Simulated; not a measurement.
Crystal: NaMoO2.

```xyz
4
Lattice="1.6168 0.9334 5.2193 -1.6168 0.9334 5.2193 0.0000 -1.8669 5.2193" Properties=species:S:1:pos:R:3 pbc="T T T"
Mo    0.0000    0.0000    0.0000
Na    0.0000    0.0000    7.8290
O     0.0000    0.0000   11.5070
O     0.0000    0.0000    4.1510
```

The cell comes from a database or a generator and needn't be the stable form of this composition.

Base run:

```yaml
Program: an electronic-structure code
Functional: r2SCAN
Potentials_or_basis: built-in PAW
Cutoff: "500 eV (not typed: the program's choice for these potentials)"
k_mesh: 10 × 10 × 10
Occupations: fermi-dirac, width 0.05 eV
Spin: no spin polarisation
Hubbard_terms: Mo d U = 6 eV
```

Its results: band gap on the k mesh none (metal or under the smearing width); pressure -3.4 GPa; largest force 0.184 eV/Å.

Question: After a change of settings the same cell gave: band gap on the k mesh none (metal or under the smearing width); pressure -4.3 GPa; largest force 0.186 eV/Å. Which change was it?
A. hubbard terms from Mo d U = 6 eV to none; hubbard projectors from ortho-atomic (the default) to none
B. hubbard terms from Mo d U = 6 eV to Mo d U = 8 eV
C. hubbard terms from Mo d U = 6 eV to Mo d U = 5 eV

Answer: C.

Caveats: an odd number of electrons without spin polarisation forces a metal; a magnetic or distorted state may lie lower; U without spin polarisation on a metal has little footing; the PAW data sets come from PBE, with cores solved anew for the run's functional, which leaves a small shift of forces and pressure.

Wall-clock times with 4 atoms in the input: r2SCAN band structure, 17 s; r2SCAN+U band structure (6 runs), 20 to 22 s each. They ran on 2 threads of AMD EPYC 7R43 (Zen 3). Launch command: `dft run input.yaml --threads 2 --pin off --max-ram 5632MiB --backend cpu --events-out ev --progress --plain --runs-dir out`. Each time covers all that its run computed. The hosts were shared, so the times are rough. The program was a development build.
